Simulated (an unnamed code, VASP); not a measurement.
**Two plane-wave programs on BaO**

File INCAR:

```
SYSTEM = BaO
PREC = Accurate
ENCUT = 520
EDIFF = 1E-7
ISMEAR = -1
SIGMA = 0.05
LREAL = .False.
LASPH = .True.
NELM = 100
ALGO = Normal
ISIF = 2
LWAVE = .False.
LCHARG = .False.
GGA = PE
NBANDS = 24
```

KPOINTS

```
regular mesh
0
Gamma
  8 8 4
  0 0 0
```

Contents of POSCAR:

```
BaO
1.0
    3.8439231617      0.0000000000      0.0000000000
   -1.9219615809      3.3289351082      0.0000000000
    0.0000000000      0.0000000000      6.6982680186
Ba O
2 2
Direct
    0.6666666667      0.3333333333      0.7500000000
    0.3333333333      0.6666666667      0.2500000000
    0.0000000000      0.0000000000      0.0000000000
    0.0000000000      0.0000000000      0.5000000000
```

The input input.yaml:

```yaml
crystal:
  lattice:
    - [3.8439231617, 0.0, 0.0]
    - [-1.9219615809, 3.3289351082, 0.0]
    - [0.0, 0.0, 6.6982680186]
  atoms:
    - { symbol: Ba, position: [0.6666666667, 0.3333333333, 0.75] }
    - { symbol: Ba, position: [0.3333333333, 0.6666666667, 0.25] }
    - { symbol: O, position: [0.0, 0.0, 0.0] }
    - { symbol: O, position: [0.0, 0.0, 0.5] }
hamiltonian:
  xc: pbe
  pseudopotentials: { kind: paw }
kpoints:
  mp_grid: { grid: [8, 8, 4] }
scf:
  occupations: { method: fermi_dirac, width: 0.05 }
output:
  forces: true
  stress: true
  eigenvalues: true
  write_density: true
  write_potential: true
  elf: true
  volumetric_format: npy
```

Change from the starting cell: volume scaled by 1.02.

Alike in both runs: task single point; functional PBE; k mesh 8 × 8 × 4; occupations fermi-dirac, width 0.05 eV; no spin polarisation.

|  | VASP | unnamed code |
| --- | --- | --- |
| version | VASP 6.6.1 | unnamed code |
| potentials or method | VASP PAW PBE potentials, release 64 (Ba_sv, O) | unnamed-code PAW |
| plane-wave cutoff (eV) | 520 | 420 |
| valence electrons in the cell | 32 | 32 |

|  | VASP | unnamed code | unnamed code less VASP |
| --- | --- | --- | --- |
| gap on the k mesh at the Fermi level (eV) | 2.37 | 2.50 | +0.131 |
| least direct gap on the mesh (eV) | 2.46 | 2.57 | +0.105 |
| pressure (GPa) | 0.0 | -1.6 | -1.56 |
| largest component of the traceless stress (GPa) | 0.21 | 0.16 | -0.054 |

The functional is the same, so the differences come from potentials, cutoffs and numerics.

Caveats: spin-orbit coupling is left out, which moves the levels of the heavy elements. A k mesh can miss the band edges.

Run times:

|  | VASP | unnamed code |
| --- | --- | --- |
| wall time | not given | 3.3 s |
| run on | 1 core | 2 threads |
| processor | AMD EPYC 7R43 (Zen 3) | Intel Xeon at 2.7 GHz |
| launch command | `mpirun -np 1 vasp_std > vasp.out` | `dft run input.yaml --threads 2 --pin off --max-ram 5120MiB --backend cpu --events-out ev --progress --plain --runs-dir out` |

Each time is that of a single run on a shared host, so it is rough. A time includes anything else that the run computed. The unnamed code was a development build. These times show the scale of the cost.
